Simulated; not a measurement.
The elements of this relaxed crystal are hidden behind letters.

```
lattice vectors (Å)
  -2.2299    6.7003    3.1986
   2.2299   -6.7003    3.1986
   2.2299    6.7003   -3.1986
fractional positions
X 0.3999 0.2395 0.1604
X 0.0790 0.2395 0.8396
Z 0.6783 0.0272 0.6511
Z 0.9668 0.9668 0.0000
Z 0.3761 0.0272 0.3489
```

The calculation used an electronic-structure code, DFT PBE, scalar-relativistic, plane waves, PAW. The final run on the 5-atom cell used 420 eV, a Γ-centred 10×10×10 mesh, 0.01 eV smearing and no spin polarisation.

- Space group: Imm2 (No. 44)
- Conventional cell: a = 4.460 Å, b = 13.401 Å, c = 6.397 Å
- Volume per atom: 38.23 Å³
- Density: 5.32 g/cm³
- Energy over the elements: −0.311 eV/atom
- Gap on the 10×10×10 mesh of the 5-atom cell: 0.11 eV

Energies are uncorrected and count from the elements' standard states at the same level.

Question: X is a p-block element of period 5 and Z is a p-block element of period 5. Which elements are they?

Answer: X = In, Z = Te, so the formula is In2Te3. Density times volume gives a mean mass of 5.32 × 38.23/1.6605 = 122.5 u per atom, and this set has 122.5 u. In is surrounded by 4 Te at 2.77–2.89 Å; around Te on a site of symmetry m lie 3 In at 2.87–2.89 Å; around Te on a site of symmetry mm2 lie 2 In at 2.77 Å. Other sets within the hints have nearly the same mass, so mass alone doesn't settle it; this one was computed.

Spin–orbit coupling, which can matter for Te, is left out. Kohn–Sham gaps at this level usually fall short of measured ones. The missing spin–orbit coupling can work the other way here. A structure relaxed within its symmetry needn't be a true minimum.

Wall-clock times with 5 atoms in the input, where recorded: PBE single point, 31 s; PBE cell relaxation, 11 min. They ran on one thread of Intel Xeon Platinum 8259CL (Skylake/Cascade Lake). Launch command: `dft run input.yaml --threads 1 --pin off --max-ram 2560MiB --backend cpu --events-out ev --progress --plain --runs-dir out`. Each time covers all that its run computed. The hosts were shared, so the times are rough. The program was a development build.
